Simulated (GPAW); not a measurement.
# Pt (Fm-3m) in GPAW: equation of state with r2SCAN

Aim: the equation of state of Pt with r2SCAN.

Everything below comes from runs of GPAW 26.7.0. Logs are shortened: lines on timing, memory, paths and dates and some standing lists are left out, and cuts for length are marked. The log counts tension as positive stress, the text compression.

### 1 The crystal as given

The structure is cubic, space group Fm-3m (No. 225). Conventional cell: a = 3.922 Å, b = 3.922 Å, c = 3.922 Å, α = 90.00°, β = 90.00°, γ = 90.00°. Around Pt (site symmetry m-3m) lie 12 Pt at 2.77 Å.

### 2 Equation of state, r2SCAN

run.py reads:

```python
from ase import Atoms
from ase.eos import EquationOfState
from ase.io import Trajectory
from ase.units import GPa
from gpaw import GPAW, PW

atoms = Atoms(['Pt'],
              cell=[[0.0, 1.9609, 1.9609],
                    [1.9609, 0.0, 1.9609],
                    [1.9609, 1.9609, 0.0]],
              scaled_positions=[[0.0, 0.0, 0.0]],
              pbc=True)

traj = Trajectory('eos.traj', 'w')
volumes, energies = [], []
for x in [0.94, 0.96, 0.98, 1.0, 1.02, 1.04, 1.06]:
    a = atoms.copy()
    a.set_cell(atoms.cell * x**(1 / 3), scale_atoms=True)
    calc = GPAW(mode=PW(600),
                xc='MGGA_X_R2SCAN+MGGA_C_R2SCAN',
                kpts={'size': (12, 12, 12), 'gamma': True},
                occupations={'name': 'fermi-dirac', 'width': 0.05},
                nbands=17,
                convergence={'density': 1e-05, 'energy': 1e-05},
                maxiter=150,
                txt=f'eos-{x:.2f}.txt')
    a.calc = calc
    energies.append(a.get_potential_energy(force_consistent=True))
    volumes.append(a.get_volume())
    p = -a.get_stress()[:3].mean() / GPa
    calc.write(f'eos-{x:.2f}.gpw')
    traj.write(a)
    print(f'{x:.2f} {volumes[-1]:10.4f} A^3 {energies[-1]:14.6f} eV {p:9.3f} GPa', flush=True)

v0, e0, B = EquationOfState(volumes, energies, eos='birchmurnaghan').fit()
print(f'V0 = {v0:.4f} A^3, E0 = {e0:.6f} eV, B0 = {B / GPa:.2f} GPa')
```

Potentials or basis: GPAW PAW data sets (gpaw-data 1.2.1), pw.

Launch:

```
$ OMP_NUM_THREADS=1 python run.py
```

What it wrote:

```text
__  _  _
 | _ |_)|_||  |
 |__||  | ||/\| - 26.7.0

Input parameters:
  mode=PW(ecut=600.0),
  convergence={'density': 1e-05, 'energy': 1e-05},
  kpts=MonkhorstPack(size=(12, 12, 12), gamma=True),
  maxiter=150,
  nbands=17,
  occupations=Occupations(name='fermi-dirac', width=0.05),
  xc=XC(name='MGGA_X_R2SCAN+MGGA_C_R2SCAN')

Diagonalizing LCAO Hamiltonian
Converting LCAO to pw mode

       Pt

Atoms  # Å, Bohr magnetons
|   | symbol |        x |        y |        z |    initial magnetic moments |
|---|--------|----------|----------|----------|-----------------------------|
| 0 |     Pt | 0.000000 | 0.000000 | 0.000000 | ( 0.0000,  0.0000,  0.0000) |

Unit cell  # Å
| periodic |        x |        y |        z |  lengths |    angles |
|----------|----------|----------|----------|----------|-----------|
|      yes | 0.000000 | 1.920870 | 1.920870 | 2.716521 | 60.000000 |
|      yes | 1.920870 | 0.000000 | 1.920870 | 2.716521 | 60.000000 |
|      yes | 1.920870 | 1.920870 | 0.000000 | 2.716521 | 60.000000 |

Number of symmetries: 48
Symmetry operations  # r_c * U_cc + t_c -> r_c
|    | kind |            matrix            |
|----|------|------------------------------|
|  0 |  σ   |  1, 0, 0,  1, 0,-1,  1,-1, 0 |
|  1 |  C2  |  1, 0, 0,  1,-1, 0,  1, 0,-1 |
|  2 |  E   |  1, 0, 0,  0, 1, 0,  0, 0, 1 |
|  3 |  σ   |  1, 0, 0,  0, 0, 1,  0, 1, 0 |
|  4 |  C4  |  1, 0,-1,  1, 0, 0,  1,-1, 0 |
|  5 |  S6  |  1, 0,-1,  1,-1, 0,  1, 0, 0 |
|  6 |  σ   |  1, 0,-1,  0, 1,-1,  0, 0,-1 |
|  7 |  C3  |  1, 0,-1,  0, 0,-1,  0, 1,-1 |
|  8 |  S6  |  1,-1, 0,  1, 0, 0,  1, 0,-1 |
|  9 |  C4  |  1,-1, 0,  1, 0,-1,  1, 0, 0 |
| 10 |  C3  |  1,-1, 0,  0,-1, 1,  0,-1, 0 |
| 11 |  σ   |  1,-1, 0,  0,-1, 0,  0,-1, 1 |
| 12 |  σ   |  0, 1, 0,  1, 0, 0,  0, 0, 1 |
| 13 |  C4  |  0, 1, 0,  0, 1,-1, -1, 1, 0 |
| 14 |  C3  |  0, 1, 0,  0, 0, 1,  1, 0, 0 |
| 15 |  S6  |  0, 1, 0, -1, 1, 0,  0, 1,-1 |
| 16 |  C2  |  0, 1,-1,  1, 0,-1,  0, 0,-1 |
| 17 |  σ   |  0, 1,-1,  0, 1, 0, -1, 1, 0 |
| 18 |  S4  |  0, 1,-1,  0, 0,-1,  1, 0,-1 |
| 19 |  C4  |  0, 1,-1, -1, 1, 0,  0, 1, 0 |
| 20 |  C3  |  0, 0, 1,  1, 0, 0,  0, 1, 0 |
| 21 |  σ   |  0, 0, 1,  0, 1, 0,  1, 0, 0 |
| 22 |  S6  |  0, 0, 1,  0,-1, 1, -1, 0, 1 |
| 23 |  C4  |  0, 0, 1, -1, 0, 1,  0,-1, 1 |
| 24 |  S4  |  0, 0,-1,  1, 0,-1,  0, 1,-1 |
| 25 |  C3  |  0, 0,-1,  0, 1,-1,  1, 0,-1 |
| 26 |  C2  |  0, 0,-1,  0,-1, 0, -1, 0, 0 |
| 27 |  S6  |  0, 0,-1, -1, 0, 0,  0,-1, 0 |
| 28 |  S4  |  0,-1, 1,  1,-1, 0,  0,-1, 0 |
| 29 |  C4  |  0,-1, 1,  0, 0, 1, -1, 0, 1 |
| 30 |  C2  |  0,-1, 1,  0,-1, 0,  1,-1, 0 |
| 31 |  σ   |  0,-1, 1, -1, 0, 1,  0, 0, 1 |
| 32 |  C3  |  0,-1, 0,  1,-1, 0,  0,-1, 1 |
| 33 |  S6  |  0,-1, 0,  0, 0,-1, -1, 0, 0 |
| 34 |  S4  |  0,-1, 0,  0,-1, 1,  1,-1, 0 |
| 35 |  C2  |  0,-1, 0, -1, 0, 0,  0, 0,-1 |
| 36 |  C2  | -1, 1, 0,  0, 1, 0,  0, 1,-1 |
| 37 |  S6  | -1, 1, 0,  0, 1,-1,  0, 1, 0 |
| 38 |  S4  | -1, 1, 0, -1, 0, 1, -1, 0, 0 |
| 39 |  C3  | -1, 1, 0, -1, 0, 0, -1, 0, 1 |
| 40 |  S6  | -1, 0, 1,  0, 0, 1,  0,-1, 1 |
| 41 |  C2  | -1, 0, 1,  0,-1, 1,  0, 0, 1 |
| 42 |  C3  | -1, 0, 1, -1, 1, 0, -1, 0, 0 |
| 43 |  S4  | -1, 0, 1, -1, 0, 0, -1, 1, 0 |
| 44 |  C2  | -1, 0, 0,  0, 0,-1,  0,-1, 0 |
| 45 |  i   | -1, 0, 0,  0,-1, 0,  0, 0,-1 |
| 46 |  σ   | -1, 0, 0, -1, 1, 0, -1, 0, 1 |
| 47 |  C2  | -1, 0, 0, -1, 0, 1, -1, 1, 0 |

BZ-sampling:
  Number of BZ points: 1728
  Number of IBZ points: 72

  Monkhorst-Pack size: [12, 12, 12]
  Monkhorst-Pack shift: [0.041666666666666664, 0.041666666666666664, 0.041666666666666664]

K-points  # in reciprocal-cell coordinates
|     |                                coordinates |     weight |
|-----|--------------------------------------------|------------|
|   0 | ( -0.00000000,  -0.00000000,  -0.00000000) | 0.00057870 |
|   1 | (  0.08333333,   0.08333333,  -0.00000000) | 0.00347222 |
|   2 | (  0.08333333,   0.08333333,   0.08333333) | 0.00462963 |
|   3 | (  0.16666667,   0.08333333,   0.08333333) | 0.00694444 |
|   4 | (  0.16666667,   0.16666667,  -0.00000000) | 0.00347222 |
|   5 | (  0.16666667,   0.16666667,   0.08333333) | 0.01388889 |
|   6 | (  0.16666667,   0.16666667,   0.16666667) | 0.00462963 |
|   7 | (  0.25000000,   0.16666667,   0.08333333) | 0.01388889 |
|   8 | (  0.25000000,   0.16666667,   0.16666667) | 0.01388889 |
|   9 | (  0.25000000,   0.25000000,  -0.00000000) | 0.00347222 |
| ... |                                            |            |
|  71 | (  0.50000000,   0.50000000,   0.50000000) | 0.00231481 |

Plane wave coefficients: 495
Cutoff: 600.0 eV

Spin-components: 1 (collinear spins)
Bands:           17
Projectors:      6
Spin-degeneracy: 2
Datatype:        complex128

Parallelization:
  kpt:    1
  domain: 1
  band:   1

Density:
  Valence electrons: 16.0
  Components: 1
  Grid points: [16 16 16]
  Charge: 0.0  # |e|

Potential:
  Grid points: [16 16 16]

species:
  Pt:
    name:    Platinum
    Z:       78.0
    valence: 16
    core:    62
    charge:  0.0  # [|e|]
    compensation charges:
      type: gauss
      rc: 0.41  # [Å]
      lmax: 2
    cutoffs:
      filter: 2.26  # [Å]
      core: 2.26  # [Å]
    projectors
    | kind |    occ | energy [eV] | rcut [Å] |
    |------|--------|-------------|----------|
    |   6s |  1.000 |      -5.628 |    1.307 |
    |   5p |  6.000 |     -56.051 |    1.371 |
    |   6p |  0.000 |      -0.845 |    1.371 |
    |   5d |  9.000 |      -6.153 |    1.307 |
    |    s |        |      21.583 |    1.307 |
    |    d |        |      21.058 |    1.307 |

    Using partial waves for Pt as LCAO basis

Reference energy: -500375.362767  # eV

eigensolver:
  PPCG
  Converge bands: occupied
  niter=2

density mixing:
  MSR1-Mixer
  Pratt-step length: 0.05
  Maximum mixing coefficient: 0.75
  Old densities: 10
  SVD Regularization: 0.005
  Good broyden scale: 1.0
  Trust region scale: 1.0
  Backstep threshold: 4.0
  History deletion threshold: 6.0
  Fourier metric: weight=20.0, sigma=0.015

occupation numbers:
  Fermi-Dirac:
    width: 0.0500  # eV

poisson solver:
  ecut: 4800.0  # eV

xc functional:
  name: MGGA_X_R2SCAN+MGGA_C_R2SCAN with 2 nearest neighbor stencil

convergence criteria:
[... 6 lines left out ...]
|iter     | |      energy | eigst |  dens |
|---------|-|-------------|-------|-------|
|iter:   1| |  -25.317926 | +0.13 |       |
|iter:   2| |  -22.039849 | -1.60 | -1.24 |
|iter:   3| |  -21.945465 | -2.94 | -1.37 |
|iter:   4| |  -21.883411 | -2.72 | -1.56 |
|iter:   5| |  -21.881726 | -3.23 | -2.05 |
|iter:   6| |  -21.882591 | -3.83 | -2.54 |
|iter:   7| |  -21.882890 | -4.34 | -2.90 |
|iter:   8| |  -21.882876 | -6.75 | -3.56 |
|iter:   9| |  -21.882875c| -7.63c| -4.29 |
|iter:  10| |  -21.882875c| -8.55c| -4.81 |
|iter:  11| |  -21.882875c| -8.58c| -5.32c|

Converged in 11 steps
Energy contributions relative to reference atoms: (reference = -500375.362767)

Energy contributions:
  Kinetic:          12.709716
  Coulomb:         -12.189182
  Zero:             -0.578636
  External:          0.000000
  Xc:              -21.817894
  Entropy:          -0.013760
  Spinorbit:         0.000000
  ----------------------------
  Free energy:     -21.889755
  Extrapolated:    -21.882875

dipole moment: (-13.072162, -13.072162, -13.072162)  # |e|*Ang

Fermi level: 13.146
Eigenvalues  # (at kpt = [-0.000, -0.000, -0.000])
| band index |      eig [eV] | occ [0-2] |
|------------|---------------|-----------|
|          0 |       -41.042 |     2.000 |
|          1 |       -41.042 |     2.000 |
|          2 |       -41.042 |     2.000 |
|          3 |         2.066 |     2.000 |
|          4 |         8.836 |     2.000 |
|          5 |         8.836 |     2.000 |
|          6 |         8.836 |     2.000 |
|          7 |        11.211 |     2.000 |
|          8 |        11.211 |     2.000 |
|          9 |        29.038 |     0.000 |
|         10 |        34.671 |     0.000 |
|         11 |        34.671 |     0.000 |
|         12 |        34.671 |     0.000 |
|         13 |        39.974 |     0.000 |
|         14 |        47.790 |     0.000 |
|         15 |        47.790 |     0.000 |
|         16 |        47.790 |     0.000 |

No gap
No difference between direct/indirect transitions

Stress tensor  # eV/Ang^3
|         x |         y |         z |
|-----------|-----------|-----------|
| -0.172786 | -0.000000 | -0.000000 |
| -0.000000 | -0.172786 |  0.000000 |
| -0.000000 |  0.000000 | -0.172786 |

# Writing to eos-0.94.gpw (mode='')
```

Run time: 3.1 min. Hardware: 1 thread of Arm Neoverse V2, shared host; peak memory 0.73 GiB.

What came out:

```yaml
Equilibrium_volume: "15.42 Å³/atom (rough: see the caveat)"
Bulk_modulus: 264 GPa (rough)
```

Energy against volume, from the lowest point:
| volume (Å³/atom) | energy (meV/atom) |
| --- | --- |
| 14.175 | 98.66 |
| 14.477 | 54.15 |
| 14.778 | 23.92 |
| 15.080 | 6.36 |
| 15.381 | 0.00 |
| 15.683 | 3.52 |
| 15.985 | 15.70 |

Caveat: the PAW data sets were made with another functional, which shifts forces and pressure a little. The run has no spin-orbit coupling, so splittings on Pt are missing.
